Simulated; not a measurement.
Rb$_{3}$AuO: what changed settings do

All trials start from this input:

```yaml
crystal:
  lattice:
    - [5.501, 0.0, 0.0]
    - [0.0, 5.501, 0.0]
    - [0.0, 0.0, 5.501]
  atoms:
    - { symbol: Rb, position: [0.5, 0.5, 0.0] }
    - { symbol: Rb, position: [0.0, 0.5, 0.5] }
    - { symbol: Rb, position: [0.5, 0.0, 0.5] }
    - { symbol: Au, position: [0.0, 0.0, 0.0] }
    - { symbol: O, position: [0.5, 0.5, 0.5] }
basis:
  ecutwfc: 420
kpoints:
  mp_grid: { grid: [4, 4, 4] }
hamiltonian:
  xc: pbe
scf:
  occupations: { method: gaussian, width: 0.1 }
output:
  forces: true
  stress: true
  eigenvalues: true
```

Command:

```bash
dft run input.yaml --threads 1 --pin off --max-ram 1331MiB --backend cpu --events-out ev --progress --plain --runs-dir out
```

The run converges in 8 SCF iterations on 10 irreducible k-points: pressure 1.03 GPa.

The inputs are trials, many of them unsound on purpose. Their numbers show the effect of the settings and aren't properties of the material. Each trial's input is given as a difference from the reference's; energies are extrapolated to zero smearing where there is one, and pressure is positive in compression.

Trial 1:

```diff
 basis:
-  ecutwfc: 420
+  ecutwfc: 30
 kpoints:
-  mp_grid: { grid: [4, 4, 4] }
+  mp_grid: { grid: [1, 1, 1] }
 hamiltonian:
-  xc: pbe
+  xc: r2scan
+  dispersion: d3bj
 scf:
-  occupations: { method: gaussian, width: 0.1 }
+  occupations: { method: fermi_dirac, width: 0.11 }
+  n_extra_bands: 12
+  mixing: { globalisation: backtrack }
+  max_iter: 95
 output:
+  populations: true
+relax:
+  adjacent_minimum: "off"
+  f_tol: 0.003
+  max_steps: 30
+magnetization:
+  spin_polarized: true
```

What does the program give?

The relaxation ends after 1 step and 19 SCF iterations, 0.00 meV per atom in free energy under its start, at 33.29 Å³/atom: pressure -983 GPa (unreliable at so low a cutoff), gap on the sampled k-points 3.38 eV, cell moment 0.00 μB. 

Trial 2:

```diff
 kpoints:
-  mp_grid: { grid: [4, 4, 4] }
+  mp_grid: { kspacing: 1.4 }
 scf:
+  max_iter: 80
+  convergence: { dr2_threshold: "1e-11 eV" }
+  self_checks: high
```

What happens?

The run converges in 13 SCF iterations on 1 irreducible k-point: energy 330 meV per atom above the reference, pressure 3.69 GPa, gap on the sampled k-points 1.48 eV.

Trial 3 (origin moved):

```diff
 crystal:
   atoms:
-    - { symbol: Rb, position: [0.5, 0.5, 0.0] }
-    - { symbol: Rb, position: [0.0, 0.5, 0.5] }
-    - { symbol: Rb, position: [0.5, 0.0, 0.5] }
-    - { symbol: Au, position: [0.0, 0.0, 0.0] }
-    - { symbol: O, position: [0.5, 0.5, 0.5] }
+    - { symbol: Rb, position: [1.378, 0.548, 0.402] }
+    - { symbol: Rb, position: [0.878, 0.548, 0.902] }
+    - { symbol: Rb, position: [1.378, 0.048, 0.902] }
+    - { symbol: Au, position: [0.878, 0.048, 0.402] }
+    - { symbol: O, position: [1.378, 0.548, 0.902] }
 kpoints:
-  mp_grid: { grid: [4, 4, 4] }
+  mp_grid: { grid: [1, 1, 2] }
 hamiltonian:
-  xc: pbe
+  xc: pw92
+  dispersion: none
```

How does this run end?

The run converges in 15 SCF iterations on 2 irreducible k-points: pressure -0.18 GPa. It warns that the mesh lowers the symmetry.

Trial 4 (volume scaled):

```diff
 crystal:
   lattice:
-    - [5.501, 0.0, 0.0]
-    - [0.0, 5.501, 0.0]
-    - [0.0, 0.0, 5.501]
+    - [5.6957288288, 0.0, 0.0]
+    - [0.0, 5.6957288288, 0.0]
+    - [0.0, 0.0, 5.6957288288]
 scf:
+  n_extra_bands: 1
```

What happens?

The run converges in 7 SCF iterations on 10 irreducible k-points: energy 3.12 meV per atom below the reference, pressure -0.63 GPa.

Trial 5:

```diff
 kpoints:
+  band_path: { path: [[0, 0, 0], [0.5, 0, 0], [0.5, 0.5, 0.5]], npoints: 4 }
 scf:
+  lower_state_search: standard
+  convergence: { dr2_threshold: "1e-2 eV" }
```

How does this run end?

The run converges in 6 SCF iterations on 10 irreducible k-points: the reference's energy to 0.01 meV per atom, pressure 1.03 GPa. It warns that the SCF threshold is loose for the forces; that the SCF threshold is loose for the stress.

Timing: 6 timed runs behind this (inputs of 5 atoms) took 1.3 to 5.7 s of wall time each (median 2.8 s), on one thread (processor not recorded). Among them: r2SCAN+D3(BJ) relaxation, 1.3 s; PBE single point (4 runs), 1.4 to 5.7 s each. Each time covers all that its run computed. The program was a development build.
